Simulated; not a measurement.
The system is ZnSnO3.

```
Sn Zn O
1.0
     2.67545    1.54467    4.74148
    -2.67545    1.54467    4.74148
     0.00000   -3.08934    4.74148
Sn Zn O
2 2 6
Direct
  0.50184 0.50184 0.50184
  0.00184 0.00184 0.00184
  0.78407 0.78407 0.78407
  0.28407 0.28407 0.28407
  0.39277 0.10711 0.71281
  0.71281 0.39277 0.10711
  0.10711 0.71281 0.39277
  0.21281 0.60711 0.89277
  0.60711 0.89277 0.21281
  0.89277 0.21281 0.60711
```

The cell comes from a database or a generator and needn't be the stable form of this composition.

Program: an electronic-structure code. Alike in all runs: task band structure; potentials or basis all-electron LAPW, scalar-relativistic; no spin polarisation; cell as given; k mesh 6 × 6 × 6; smearing fermi-dirac 0.05 eV; basis error allowed 0.002 eV/atom.

Problem. Order these runs on this cell by their pressure, lowest first.
A. level LDA; cutoff (eV) 374
B. level PBE; cutoff (eV) 375
C. level PBEsol; cutoff (eV) 374

Solution. A (-12.4 GPa), C (-7.1 GPa), B (-0.8 GPa).

Timing: 3 timed runs behind this (inputs of 10 atoms) needed 31 to 36 s of wall time each, on 8 threads of Intel Xeon Platinum 8488C (Sapphire Rapids). The hosts were shared with other jobs. The program was a development build.
